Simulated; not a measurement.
All numbers below come from an electronic-structure code, DFT PBE, scalar-relativistic, plane waves, PAW. Settings: cutoff 420 eV, Γ-centred meshes no coarser than 0.19 Å⁻¹ for metals and 0.3 Å⁻¹ for insulators (2π included), Gaussian smearing.

All energies are static (0 K, no zero-point motion). The comparison covers the computed candidates alone. No run is spin-polarised.

6 distinct structures were compared, and only named types are asked about.

Problem. Which is lower for BaF2, the Ni2In or the cotunnite structure, and by how much?

Solution. The cotunnite structure, by 96 meV/atom. It takes 18.6 Å³/atom against 17.7.

Problem. Which is lower for BaF2, the Ni2In or the fluorite structure, and by how much?

Solution. The fluorite structure, by 137 meV/atom. It takes 20.3 Å³/atom against 17.7.

Problem. Which is lower for BaF2, the cotunnite or the fluorite structure, and by how much?

Solution. The fluorite structure, by 41 meV/atom. It takes 20.3 Å³/atom against 18.6.

Run times: 12 of the runs behind this took 1.3 s to 4.1 min of wall time each (median 16 s), on 1 to 4 threads of various Arm Neoverse and Intel Xeon processors (where recorded). Some hosts were shared, so the times are rough. The program was a development build.
